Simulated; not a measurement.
Fe: the change of energy less free atoms and pressure with volume scale

Results calculated with an electronic-structure code, not measured. Periodic Kohn-Sham DFT of a crystal at fixed atoms, scaled to volume_scale times the given cell; pressure positive in compression, energy less spherical unpolarised free atoms, largest_vzz the field gradient of largest size among the nuclei.

The cell before it is scaled or strained (space group Fmmm, No. 69):
```
CELL_PARAMETERS angstrom
0.00000 1.94170 1.96510
1.49840 0.00000 1.96510
1.49840 1.94170 0.00000
ATOMIC_POSITIONS crystal
Fe 0.00000 0.00000 0.00000
```

Settings of every row: method all-electron LAPW; functional PBE; relativity scalar; k mesh 16x16x16; filling fermi-dirac; smearing width 0.05 eV; basis error target 0.5 meV/atom; nucleus gaussian.

Atom:
| element | start moment (bohr magneton) |
| --- | --- |
| Fe | 3 |

Limits: the cell comes from a prototype or a list of computed structures and needn't be the stable phase; with one magnetic atom in the cell only parallel moments are possible.

| row | volume scale | V (Å³/atom) | energy less free atoms (eV/atom) | pressure (GPa) | cell moment (bohr magneton) |
| --- | --- | --- | --- | --- | --- |
| 1 | 0.94 | 10.749 | -9.0617 | 12.227 | 2.063 |
| 2 | 0.9405 | 10.754 | -9.0622 | 12.101 | 2.064 |
| 3 | 0.96 | 10.977 | -9.0757 | 7.481 | 2.111 |
| 4 | 0.98 | 11.206 | -9.0833 | 3.243 | 2.157 |
| 5 | 0.99 | 11.32 | -9.0849 | 1.267 | 2.177 |
| 6 | 1 | 11.435 | -9.0852 | -0.615 | 2.196 |
| 7 | 1.01 | 11.549 | -9.0841 | -2.383 | 2.215 |
| 8 | 1.02 | 11.663 | -9.0818 | -4.028 | 2.235 |
| 9 | 1.04 | 11.892 | ? | ? | ? |
| 10 | 1.06 | 12.121 | -9.0621 | -9.464 | 2.321 |

Question: what energy less free atoms and pressure should row 9 give?

Worked fit of energy less free atoms. Take u = (V_r/V)^(2/3) − 1 with V_r = 11.32 Å³ an atom, which is twice the finite (Eulerian) strain; such expansions in the strain, on which the Birch-Murnaghan equation of state is built, carry the rest volume and the bulk modulus. The shown rows have u = 0.03511, 0.03479, 0.02072, 0.00677, 0, -0.00672, -0.01326, -0.0197, -0.04456. Least squares give energy less free atoms = −9.08486 + 0.1416 × u + 14.674 × u² eV/atom; a straight line predicts inner rows, each left out in turn, worse (root mean square 0.0092 against 9.9e-05 eV/atom). The rows lie off it by 0.0001, 0.0000, -0.0001, -0.0001, 0.0000, -0.0001, 0.0001, 0.0002, -0.0001. Its lowest point lies at u = -0.0048, or V = 11.4 Å³ an atom, and the curvature there gives the bulk modulus at fixed shape and fractions, B = (4/9)(1 + u)² E″(u)/V = 182 GPa. Letting shape and atoms relax would as a rule lower it, by much in layered, chain or molecular crystals. The withheld row has u = -0.03233, so the fit gives −9.08486 + 0.1416 × (-0.03233) + 14.674 × (-0.03233)² = -9.0741 eV/atom.

The calculation gave -9.0739 eV/atom. The fit lies 0.0002 eV/atom (0.85 % of the column's range) below it; its largest miss of a shown row is 0.0002 eV/atom.

Worked fit of pressure. Take u = (V_r/V)^(2/3) − 1 with V_r = 11.32 Å³ an atom, which is twice the finite (Eulerian) strain; such expansions in the strain, on which the Birch-Murnaghan equation of state is built, carry the rest volume and the bulk modulus. The shown rows have u = 0.03511, 0.03479, 0.02072, 0.00677, 0, -0.00672, -0.01326, -0.0197, -0.04456. Least squares give pressure = 1.2527 + 285.595 × u + 868.1 × u² − 3188 × u³ GPa; a parabola predicts inner rows, each left out in turn, worse (root mean square 0.056 against 0.03 GPa). The rows lie off it by 0.015, -0.004, -0.034, 0.018, 0.014, 0.011, -0.009, -0.016, 0.004 (root mean square 0.016 GPa). The pressure vanishes at u = -0.0044, or V = 11.4 Å³ an atom, and there the bulk modulus at fixed shape and fractions is B = −V dP/dV = (2/3)(1 + u) dP/du = 184 GPa. Letting shape and atoms relax would as a rule lower it, by much in layered, chain or molecular crystals. The withheld row has u = -0.03233, so the fit gives 1.2527 + 285.595 × (-0.03233) + 868.1 × (-0.03233)² − 3188 × (-0.03233)³ = -6.965 GPa.

The calculation gave -6.972 GPa. The fit lies 0.007 GPa (0.032 % of the column's range) above it; its largest miss of a shown row is 0.034 GPa.

The other values of row 9: cell moment 2.276 bohr magneton.

Timing: 10 timed runs behind this took 2.2 to 2.4 min of wall time each (median 2.2 min), on one thread of Arm Neoverse V1. Launch command: `dft run input.yaml --threads 1 --pin off --max-ram 3072MiB --backend cpu --events-out ev --progress --plain --runs-dir out`. The hosts were shared, and the program was a development build.
